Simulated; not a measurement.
# Cu2Se: relaxation and properties

Aim: for Cu2Se, find the equilibrium cell.

Program: an electronic-structure code. Level of theory: DFT PBE, scalar-relativistic, plane waves, PAW. These are calculated values, not measurements.

1 further run of the same task is left out (for a known fault of the program).

### Step 1. The structure to begin with

It takes space group F-43m (No. 216, cubic). The conventional cell has a = 5.840 Å, b = 5.840 Å, c = 5.840 Å, α = 90.00°, β = 90.00°, γ = 90.00°. Around Cu (site symmetry -43m) lie 4 Cu at 2.53 Å and 4 Se at 2.53 Å. Cu (site symmetry -43m) is surrounded by 4 Cu at 2.53 Å. Se (site symmetry -43m) has 4 Cu at 2.53 Å as nearest neighbours.

As a file:

```cif
data_structure
_symmetry_space_group_name_H-M 'P 1'
_symmetry_Int_Tables_number 1
_cell_length_a 4.1295
_cell_length_b 4.1295
_cell_length_c 4.1295
_cell_angle_alpha 60.000
_cell_angle_beta 60.000
_cell_angle_gamma 60.000
_cell_volume 49.79
loop_
_atom_site_label
_atom_site_type_symbol
_atom_site_fract_x
_atom_site_fract_y
_atom_site_fract_z
_atom_site_occupancy
Cu1 Cu 0.75000 0.75000 0.75000 1
Cu2 Cu 0.50000 0.50000 0.50000 1
Se1 Se 0.00000 0.00000 0.00000 1
```

The structure comes from the Crystallography Open Database.

### Step 2. Probe: one point at the start

input.yaml reads:

```yaml
crystal:
  lattice:
    - [0.0, 2.92, 2.92]
    - [2.92, 0.0, 2.92]
    - [2.92, 2.92, 0.0]
  atoms:
    - { symbol: Cu, position: [0.75, 0.75, 0.75], spin: 1.0 }
    - { symbol: Cu, position: [0.5, 0.5, 0.5], spin: 1.0 }
    - { symbol: Se, position: [0.0, 0.0, 0.0] }
basis:
  ecutwfc: 420
kpoints:
  mp_grid: { grid: [6, 6, 6] }
hamiltonian:
  xc: pbe
scf:
  occupations: { method: gaussian, width: 0.1 }
  lower_state_search: "off"
output:
  forces: true
  stress: true
  eigenvalues: true
  populations: true
magnetization:
  spin_polarized: true
```

Started as:

```bash
$ dft run input.yaml --threads 2 --pin off --max-ram 5120MiB --backend cpu --events-out ev --progress --plain --runs-dir out
```

Log (excerpt; [...] marks lines left out):

```text
[...]
SCF converged after 17 iterations
Magnetization: 0.0000 μB (27.0000 up, 27.0000 down)
Absolute magnetization: 0.0000 μB (∫|ρ↑−ρ↓|, with the PAW one-centre terms)
Spin contamination: 0.0000 ħ² per cell (⟨S²⟩ above its minimum at these occupations)
Per-site moments (μB) at R_I (Å): [(-1.0376725549946316e-8, 1.0431275988583564), (4.54819058285581e-7, 1.0431275988583564), (1.4113628142987211e-6, 1.0431275988583564)]
Free energy (F): -18719.279834 eV
[...]
E sigma→0 (E₀):  -18719.278045 eV
Entropy (-TS):   -0.003579 eV (-1.193 meV/atom)
Fermi energy:    12.186110 eV
[...]
--- Forces (eV/Å), atoms counted from 1 ---
  atom   1  Cu     0.00000000     0.00000000     0.00000000
  atom   2  Cu     0.00000000    -0.00000000    -0.00000000
  atom   3  Se    -0.00000000    -0.00000000     0.00000000
[...]
--- Stress (GPa, compression-positive) ---
       -1.520755       0.000000      -0.000000
        0.000000      -1.520755       0.000000
       -0.000000       0.000000      -1.520755
  P = ⅓ Tr σ = -1.5208 GPa (-15.208 kbar)
--- Band table (eV; the first three rows and the last of 32) ---
[...]
--- Löwdin populations: 3 sites ---
  site symbol       q [e]    m [muB]
     0     Cu     18.4992    -0.0000
     1     Cu     18.5930     0.0000
     2     Se     16.6336     0.0000
  spilling = 0.005078 (of n_electrons = 54.000000)
```

Run time: 6 s. Hardware: 2 threads of Arm Neoverse V1, shared host; peak memory 0.35 GiB.

Site by site:

```
atom  Löwdin electrons
 Cu1             18.50
 Cu2             18.59
 Se3             16.63
```

The Löwdin counts miss 0.27 of the 54 electrons, which the atomic orbitals do not span, so they are no charges.

The probe gives pressure -1.5 GPa, largest force 0.00 eV/Å, gap on this mesh none (metal). By this gap the next run takes a mesh of 12×12×12.

### Step 3. The relaxation

input.yaml reads:

```yaml
crystal:
  lattice:
    - [0.0, 2.92, 2.92]
    - [2.92, 0.0, 2.92]
    - [2.92, 2.92, 0.0]
  atoms:
    - { symbol: Cu, position: [0.75, 0.75, 0.75] }
    - { symbol: Cu, position: [0.5, 0.5, 0.5] }
    - { symbol: Se, position: [0.0, 0.0, 0.0] }
basis:
  ecutwfc: 420
kpoints:
  mp_grid: { grid: [12, 12, 12] }
hamiltonian:
  xc: pbe
scf:
  occupations: { method: gaussian, width: 0.1 }
output:
  forces: true
  stress: true
  eigenvalues: true
relax:
  adjacent_minimum: "off"
  f_tol: 0.005
  max_steps: 80
  cell: { stress_tol: 0.05 }
```

Started as:

```bash
$ dft run input.yaml --threads 2 --pin off --max-ram 5120MiB --backend cpu --events-out ev --progress --plain --runs-dir out
```

Log:

```text
Warning: RAYON_NUM_THREADS=2 ignored (pool sized by the plan → 2); use --threads N
Engine: dft, aarch64-unknown-linux-gnu
Pseudopotentials: kind: paw
Pseudopotential: Cu, paw, valence charge 19, recommended cutoff 420 eV (normal), Cu.paw
Pseudopotential: Se, paw, valence charge 16, recommended cutoff 420 eV (normal), Se.paw
Functional definition: PBE
  parameter kappa = 0.804
  parameter beta = 0.06672455060314922
  exchange = pbe_x(kappa = kappa, mu = beta*pi^2/3)
  correlation = pbe_c(beta = beta)
Crystal: 3 atoms, lattice volume = 49.794 Å³
Basis set: ecut = 420 eV, 941 PW (Γ), exchange–correlation on 60×60×60 points (8 copies of the dense FFT grid, shifted against one another)
Bands: 33, of which v1, the nominal top of the filled ones, is band 27 counted from 1 (26 counted from 0)
Symmetry: 24 space group operations
Space group: F-43m (ITA 216), of the structure as read, at distance tolerance 3.7e-5 Å
k-points: 72 of 1728 (time reversal used)
Non-local potential: Cu, projectors of the file, l = 0: 3, l = 1: 2, l = 2: 3, l = 3: 1
Non-local potential: Se, projectors of the file, l = 0: 2, l = 1: 2, l = 2: 3, l = 3: 1
PAW form: soft (Blöchl's): semilocal exchange-correlation on the pseudo side does not see the compensation charge
PAW one-centre angular grid: Cu, 590 points (default); XC on 64 Gauss nodes
PAW one-centre angular grid: Se, 590 points (default); XC on 64 Gauss nodes
Initial density: superposition of atomic densities (neutral atoms: chi_scale 0, normalization atom), corrected by the library's trained network
Initial wavefunctions: pseudopotential atomic-orbital guess
Functional: x = pbe(κ = 0.804, μ = 0.2195149727645171), c = pbe(β = 0.06672455060314922)
SCF iter   1: F=—  HF=-18719.298138 eV  |F-HF|=—  |Δ(HF+E_count)|=         —  Δρ=6.46e-3  dr2=1.91e-2  ethr=1.77e-3  ⟨swp⟩=5.1  Hψ=8217  notcnv=0  defer=9
preconditioner: auto → Kerker (q_TF=auto, 2.765 Å⁻¹)  [metal: Δε(μ)=0.075 eV  Ē_g=9.327 eV  σ=0.100 eV  W_gap=0.37  n_scr=14 (ndim 8)  ℏωp=27.8 eV  f_vac=0.070  D(μ)=0.37/eV (n_scr^D=0)]
SCF iter   2: F=—  HF=-18719.296682 eV  |F-HF|=—  |Δ(HF+E_count)|=   1.46e-3  Δρ=4.32e-3  dr2=3.95e-3  ethr=3.54e-5  ⟨swp⟩=2.0  Hψ=3888  notcnv=0  defer=85
SCF iter   3: F=—  HF=-18719.295025 eV  |F-HF|=—  |Δ(HF+E_count)|=   1.66e-3  Δρ=1.63e-3  dr2=2.10e-3  ethr=7.32e-6  ⟨swp⟩=2.0  Hψ=4161  notcnv=0  defer=85
SCF iter   4: F=—  HF=-18719.294635 eV  |F-HF|=—  |Δ(HF+E_count)|=   3.90e-4  Δρ=1.09e-3  dr2=4.66e-4  ethr=3.89e-6  ⟨swp⟩=2.0  Hψ=2933  notcnv=0  defer=85
SCF iter   5: F=—  HF=-18719.294534 eV  |F-HF|=—  |Δ(HF+E_count)|=   1.01e-4  Δρ=5.72e-4  dr2=7.38e-5  ethr=8.63e-7  ⟨swp⟩=2.0  Hψ=3059  notcnv=0  defer=85
SCF iter   6: F=—  HF=-18719.294566 eV  |F-HF|=—  |Δ(HF+E_count)|=   3.20e-5  Δρ=1.02e-4  dr2=7.42e-6  ethr=1.37e-7  ⟨swp⟩=2.0  Hψ=4140  notcnv=0  defer=85
SCF iter   7: F=—  HF=-18719.294563 eV  |F-HF|=—  |Δ(HF+E_count)|=   3.19e-6  Δρ=7.29e-5  dr2=2.54e-6  ethr=1.37e-8  ⟨swp⟩=2.0  Hψ=3646  notcnv=0  defer=85
SCF iter   8: F=—  HF=-18719.294563 eV  |F-HF|=—  |Δ(HF+E_count)|=   2.18e-7  Δρ=3.79e-5  dr2=5.51e-7  ethr=4.71e-9  ⟨swp⟩=1.8  Hψ=2660  notcnv=0  defer=85
SCF iter   9: F=-18719.294563 eV  HF=-18719.294563 eV  |F-HF|=8.72e-9  |Δ(HF+E_count)|=   1.26e-8  Δρ=7.47e-6  dr2=3.66e-8  ethr=1.85e-10  ⟨swp⟩=6.7  Hψ=11004  notcnv=0
SCF 1 converged in 9 iterations: F = -18719.294563 eV  dr2 = 3.66e-8
relax step   1: F+E_penalty+E_count = -18719.29456298 eV  Δ(F+E_penalty+E_count) = +0.000e0 eV  max|allowed force component| = 9.869e-17 eV/Å  Δτ_max = 0.0000 Å  P = -1.578 GPa  Ω = 49.794 Å³  (9 SCF iters, dr2 threshold 1.00e-7 eV, accepted)
Crystal: 3 atoms, lattice volume = 49.145 Å³
Initial density: handed on by an earlier stage of this run
Initial wavefunctions: those handed on with the density
iter 1 solved again at ethr=2.24e-6 eV; its pass at ethr=3.10e-3 eV (dr2=1.21e-3 eV) is discarded
SCF iter   1: F=—  HF=-18719.299329 eV  |F-HF|=—  |Δ(HF+E_count)|=         —  Δρ=1.93e-3  dr2=1.18e-3  ethr=2.24e-6  ⟨swp⟩=1.9  Hψ=10533  notcnv=0
preconditioner: auto → Kerker (q_TF=auto, 2.771 Å⁻¹)  [metal: Δε(μ)=0.049 eV  Ē_g=9.367 eV  σ=0.100 eV  W_gap=0.26  n_scr=14 (ndim 8)  ℏωp=28.0 eV  f_vac=0.070  D(μ)=0.39/eV (n_scr^D=0)]
SCF iter   2: F=—  HF=-18719.299235 eV  |F-HF|=—  |Δ(HF+E_count)|=   9.40e-5  Δρ=1.13e-3  dr2=3.55e-4  ethr=2.19e-6  ⟨swp⟩=2.0  Hψ=4180  notcnv=0
SCF iter   3: F=—  HF=-18719.299114 eV  |F-HF|=—  |Δ(HF+E_count)|=   1.21e-4  Δρ=4.77e-4  dr2=1.01e-4  ethr=6.57e-7  ⟨swp⟩=2.0  Hψ=4324  notcnv=0
SCF iter   4: F=—  HF=-18719.299095 eV  |F-HF|=—  |Δ(HF+E_count)|=   1.83e-5  Δρ=2.85e-4  dr2=2.59e-5  ethr=1.86e-7  ⟨swp⟩=2.0  Hψ=3093  notcnv=0
SCF iter   5: F=—  HF=-18719.299092 eV  |F-HF|=—  |Δ(HF+E_count)|=   2.92e-6  Δρ=1.43e-4  dr2=8.86e-6  ethr=4.79e-8  ⟨swp⟩=2.0  Hψ=3077  notcnv=0
SCF iter   6: F=—  HF=-18719.299094 eV  |F-HF|=—  |Δ(HF+E_count)|=   1.30e-6  Δρ=3.08e-5  dr2=9.75e-7  ethr=1.64e-8  ⟨swp⟩=2.0  Hψ=3267  notcnv=0
SCF iter   7: F=—  HF=-18719.299094 eV  |F-HF|=—  |Δ(HF+E_count)|=   3.73e-7  Δρ=2.38e-5  dr2=3.49e-7  ethr=5.56e-10  ⟨swp⟩=6.0  Hψ=9884  notcnv=0
SCF iter   8: F=-18719.299094 eV  HF=-18719.299094 eV  |F-HF|=1.53e-8  |Δ(HF+E_count)|=   2.05e-7  Δρ=8.54e-6  dr2=6.39e-8  ethr=5.56e-10  ⟨swp⟩=5.9  Hψ=9720  notcnv=0
SCF 2 converged in 8 iterations: F = -18719.299094 eV  dr2 = 6.39e-8
relax step   2: F+E_penalty+E_count = -18719.29909430 eV  Δ(F+E_penalty+E_count) = -4.531e-3 eV  max|allowed force component| = 6.255e-17 eV/Å  Δτ_max = 0.0000 Å  P = -0.495 GPa  Ω = 49.145 Å³  energy of the carried Pulay correction = +3.020e-4 eV  (8 SCF iters, dr2 threshold 3.00e-7 eV, accepted)
Crystal: 3 atoms, lattice volume = 48.853 Å³
iter 1 solved again at ethr=4.69e-7 eV; its pass at ethr=3.10e-3 eV (dr2=2.53e-4 eV) is discarded
SCF iter   1: F=—  HF=-18719.299713 eV  |F-HF|=—  |Δ(HF+E_count)|=         —  Δρ=8.82e-4  dr2=2.44e-4  ethr=4.69e-7  ⟨swp⟩=2.0  Hψ=10281  notcnv=0
preconditioner: auto → Kerker (q_TF=auto, 2.774 Å⁻¹)  [metal: Δε(μ)=0.046 eV  Ē_g=9.409 eV  σ=0.100 eV  W_gap=0.25  n_scr=14 (ndim 8)  ℏωp=28.1 eV  f_vac=0.070  D(μ)=0.39/eV (n_scr^D=0)]
SCF iter   2: F=—  HF=-18719.299696 eV  |F-HF|=—  |Δ(HF+E_count)|=   1.75e-5  Δρ=5.16e-4  dr2=7.36e-5  ethr=4.53e-7  ⟨swp⟩=2.0  Hψ=4180  notcnv=0
SCF iter   3: F=—  HF=-18719.299671 eV  |F-HF|=—  |Δ(HF+E_count)|=   2.48e-5  Δρ=2.15e-4  dr2=2.03e-5  ethr=1.36e-7  ⟨swp⟩=2.0  Hψ=4322  notcnv=0
SCF iter   4: F=—  HF=-18719.299668 eV  |F-HF|=—  |Δ(HF+E_count)|=   3.05e-6  Δρ=1.31e-4  dr2=5.47e-6  ethr=3.77e-8  ⟨swp⟩=2.0  Hψ=3097  notcnv=0
SCF iter   5: F=—  HF=-18719.299667 eV  |F-HF|=—  |Δ(HF+E_count)|=   5.11e-7  Δρ=6.72e-5  dr2=1.99e-6  ethr=1.01e-8  ⟨swp⟩=2.0  Hψ=3067  notcnv=0
SCF iter   6: F=-18719.299668 eV  HF=-18719.299667 eV  |F-HF|=1.10e-7  |Δ(HF+E_count)|=   3.21e-7  Δρ=1.56e-5  dr2=2.26e-7  ethr=5.56e-10  ⟨swp⟩=3.5  Hψ=8987  notcnv=0
SCF 3 converged in 6 iterations: F = -18719.299668 eV  dr2 = 2.26e-7
relax step   3: F+E_penalty+E_count = -18719.29966761 eV  Δ(F+E_penalty+E_count) = -5.733e-4 eV  max|allowed force component| = 2.872e-17 eV/Å  Δτ_max = 0.0000 Å  P = +0.020 GPa  Ω = 48.853 Å³  energy of the carried Pulay correction = +4.389e-4 eV  (6 SCF iters, dr2 threshold 3.00e-7 eV, accepted)
Initial wavefunctions: pseudopotential atomic-orbital guess (no wavefunctions were taken with the density)
iter 1 solved again at ethr=1.20e-8 eV; its pass at ethr=3.10e-3 eV (dr2=6.49e-6 eV) is discarded
SCF iter   1: F=—  HF=-18719.299202 eV  |F-HF|=—  |Δ(HF+E_count)|=         —  Δρ=4.07e-5  dr2=3.30e-7  ethr=1.20e-8  ⟨swp⟩=3.4  Hψ=15172  notcnv=0
preconditioner: auto → Kerker (q_TF=auto, 2.774 Å⁻¹)  [metal: Δε(μ)=0.047 eV  Ē_g=9.413 eV  σ=0.100 eV  W_gap=0.25  n_scr=14 (ndim 8)  ℏωp=28.1 eV  f_vac=0.070  D(μ)=0.39/eV (n_scr^D=0)]
SCF iter   2: F=—  HF=-18719.299206 eV  |F-HF|=—  |Δ(HF+E_count)|=   4.54e-6  Δρ=7.22e-5  dr2=1.49e-6  ethr=6.11e-10  ⟨swp⟩=2.0  Hψ=4324  notcnv=0
SCF iter   3: F=—  HF=-18719.299206 eV  |F-HF|=—  |Δ(HF+E_count)|=   1.32e-7  Δρ=3.19e-5  dr2=2.60e-7  ethr=6.11e-10  ⟨swp⟩=2.0  Hψ=4325  notcnv=0
SCF iter   4: F=—  HF=-18719.299206 eV  |F-HF|=—  |Δ(HF+E_count)|=   1.54e-7  Δρ=8.27e-6  dr2=3.65e-8  ethr=4.82e-10  ⟨swp⟩=2.0  Hψ=4180  notcnv=0
SCF iter   5: F=—  HF=-18719.299206 eV  |F-HF|=—  |Δ(HF+E_count)|=   3.13e-8  Δρ=1.07e-5  dr2=4.79e-8  ethr=6.76e-11  ⟨swp⟩=2.0  Hψ=3277  notcnv=0
SCF iter   6: F=—  HF=-18719.299206 eV  |F-HF|=—  |Δ(HF+E_count)|=   5.46e-9  Δρ=5.13e-6  dr2=1.77e-8  ethr=6.76e-11  ⟨swp⟩=2.0  Hψ=3248  notcnv=0
SCF iter   7: F=—  HF=-18719.299206 eV  |F-HF|=—  |Δ(HF+E_count)|=   7.08e-9  Δρ=2.10e-6  dr2=3.59e-9  ethr=3.27e-11  ⟨swp⟩=2.0  Hψ=3309  notcnv=0
SCF iter   8: F=—  HF=-18719.299206 eV  |F-HF|=—  |Δ(HF+E_count)|=   3.61e-9  Δρ=8.99e-7  dr2=1.62e-10  ethr=6.65e-12  ⟨swp⟩=2.0  Hψ=3714  notcnv=0
SCF iter   9: F=-18719.299206 eV  HF=-18719.299206 eV  |F-HF|=7.28e-12  |Δ(HF+E_count)|=  1.56e-10  Δρ=1.01e-7  dr2=4.05e-12  ethr=1.00e-12  ⟨swp⟩=4.9  Hψ=11604  notcnv=0
SCF 4 converged in 9 iterations: F = -18719.299206 eV  dr2 = 4.05e-12
relax step   4: F+E_penalty+E_count = -18719.29920629 eV  Δ(F+E_penalty+E_count) = +4.613e-4 eV  max|allowed force component| = 2.853e-17 eV/Å  Δτ_max = 0.0000 Å  P = +0.028 GPa  Ω = 48.853 Å³  stress off target by 2.79e-2 GPa  SCF on the basis re-selected at this cell (its energy is not comparable with the rows above)  (9 SCF iters)
basis re-selected at this cell: Δ(F+E_penalty+E_count) = +4.613e-4 eV, ΔP = +0.008 GPa vs the last step (what re-selecting the basis moved, of the pressure what is left beyond the Pulay correction that the steps carried, after the strain that the cell walked since its last selection, with what the two solves' SCF thresholds leave and, on support functions, any second-order correction that the steps lacked; it is no measure of the basis error at this ecutwfc). This SCF's stress stands 2.79e-2 GPa from its target on what of the cell is left free (relax.cell.stress_tol is 5.00e-2 GPa) and its largest allowed force component is 2.85e-17 eV/Å (relax.f_tol is 5.00e-3 eV/Å): within both
SCF converged after 9 iterations
Free energy (F): -18719.299206 eV
Harris-Foulkes:  -18719.299206 eV  (|F-HF|=7.28e-12)
Internal energy: -18719.297276 eV  (E = F + TS)
E sigma→0 (E₀):  -18719.298241 eV
Entropy (-TS):   -0.001930 eV (-0.643 meV/atom)
Fermi energy:    12.551249 eV
--- Per-component energies (eV) ---
  E_band       = -1191.091800
  E_kinetic    = 718.573596
  E_local      = -11724.276059  (includes V_loc(G=0)·N_el)
  E_nonlocal   = 203.016722
  E_hartree    = 5326.300879
  E_xc         = -280.675648
  E_vxc        = -325.865664  (∫ρ·V_xc dr)
  E_paw        = -5253.545981  (= ΣΔE_a)
  E_vpaw       = -715.141998  (= ΣTr[D̂ρ^β])
  E_aug_tail   = -0.000150  (compensation charges beyond the density's cutoff)
  E_ewald      = -7708.690635
  E_smearing   = -0.001930  (= −TS)
  E_closure    = -0.000000  (closes the sum)
  Σ components = -18719.299206   (vs F -18719.299206, Δ=0.00e0)
--- Forces (eV/Å), atoms counted from 1 ---
  atom   1  Cu     0.00000000     0.00000000     0.00000000
  atom   2  Cu     0.00000000     0.00000000    -0.00000000
  atom   3  Se    -0.00000000    -0.00000000     0.00000000
  max |Σ_I F_I| component: 6.71e-17 eV/Å
--- Stress (GPa, compression-positive) ---
        0.027904      -0.000000      -0.000000
       -0.000000       0.027904       0.000000
       -0.000000       0.000000       0.027904
  P = ⅓ Tr σ = 0.0279 GPa (0.279 kbar)
--- Band table (eV; the first three rows and the last of 72) ---
  k-point 0: bands = ["-100.0802", "-99.1917", "-57.4673", "-57.4673", "-57.4673", "-56.6021", "-56.6021", "-56.6021", "-35.7836", "-35.7836", "-35.7836", "-35.7807", "-35.7807", "-1.8918", "8.1985", "8.1985", "8.1985", "9.2784", "9.2784", "10.1600", "10.1600", "10.1600", "10.8875", "10.8875", "10.8959", "12.3401", "12.3401", "12.3401", "17.9124", "17.9124", "17.9124", "20.9179", "20.9179"]
  k-point 1: bands = ["-100.0802", "-99.1917", "-57.4673", "-57.4673", "-57.4673", "-56.6021", "-56.6021", "-56.6021", "-35.7836", "-35.7836", "-35.7836", "-35.7807", "-35.7807", "-1.8451", "7.9888", "8.1843", "8.1843", "9.3013", "9.3013", "10.0098", "10.1428", "10.1428", "10.8859", "10.8859", "10.9742", "12.3427", "12.3427", "12.5488", "17.5726", "17.8947", "17.8947", "20.6154", "20.6154"]
  k-point 2: bands = ["-100.0802", "-99.1917", "-57.4673", "-57.4673", "-57.4673", "-56.6022", "-56.6021", "-56.6021", "-35.7836", "-35.7836", "-35.7836", "-35.7807", "-35.7807", "-1.7127", "7.4584", "8.1476", "8.1476", "9.3573", "9.3573", "9.7666", "10.1058", "10.1058", "10.8803", "10.8803", "11.0526", "12.3488", "12.3488", "12.9952", "17.0579", "17.7255", "17.7255", "20.4224", "20.4224"]
  k-point 71: bands = ["-100.0802", "-99.1918", "-57.4677", "-57.4676", "-57.4670", "-56.6027", "-56.6019", "-56.6019", "-35.7836", "-35.7836", "-35.7834", "-35.7807", "-35.7806", "-0.8388", "6.6841", "7.3230", "7.7074", "8.9772", "9.4704", "9.4829", "9.6203", "10.0489", "10.6553", "10.7941", "10.8298", "10.9506", "10.9988", "15.2010", "16.4986", "17.3901", "19.0485", "21.6198", "22.9657"]
--- Relaxed structure (3 steps of the walk, 3 accepted, 1 SCFs on fresh bases) ---
  F+E_penalty+E_count = -18719.29920629 eV   max|allowed force component| = 2.853e-17 eV/Å   (the final SCF, on the basis selected at the relaxed cell)
  cell:  # Å, volume = 48.8534 Å³
    - [-1.4776578895397214e-33, 2.9014925543927257, 2.9014925543927257]
    - [2.9014925543927257, 1.0700281269080741e-33, 2.9014925543927257]
    - [2.9014925543927257, 2.9014925543927257, 7.643058049343383e-34]
  atoms:
    - { symbol: Cu, position: [0.75, 0.75, 0.75] }
    - { symbol: Cu, position: [0.5, 0.5, 0.5] }
    - { symbol: Se, position: [8.436936257518284e-34, -1.061716517097035e-33, -6.348313600933953e-34] }
```

Wall time 30 s (2 threads of Arm Neoverse V1, shared host); peak memory 0.44 GiB.

Step by step:

```csv
step,E - E(step 1) (eV/cell),largest force component (eV/Å),pressure (GPa),volume (Å³)
1,0.0000,0.0000,-1.58,49.79
2,-0.0045,0.0000,-0.50,49.14
3,-0.0051,0.0000,0.02,48.85
4,-0.0046,0.0000,0.03,48.85
```

Step 1 is the start. Step 4 repeats the geometry before it on a plane-wave basis chosen anew for that cell, so its energy need not be comparable with the rows above.

Lengths and angles in the start's conventional setting:

|  | before | after | change |
| --- | --- | --- | --- |
| a (Å) | 5.840 | 5.803 | -0.6 % |
| b (Å) | 5.840 | 5.803 | -0.6 % |
| c (Å) | 5.840 | 5.803 | -0.6 % |
| volume (Å³/atom) | 16.60 | 16.28 | -1.9 % |
| shortest distance (Å) | 2.529 | 2.513 | -0.6 % |
| space group (0.01 Å) | F-43m | F-43m | same |

Forces and stress were held to the start's 24 operations: a distortion of lower symmetry was not tested.

[end of part 1 of 2]
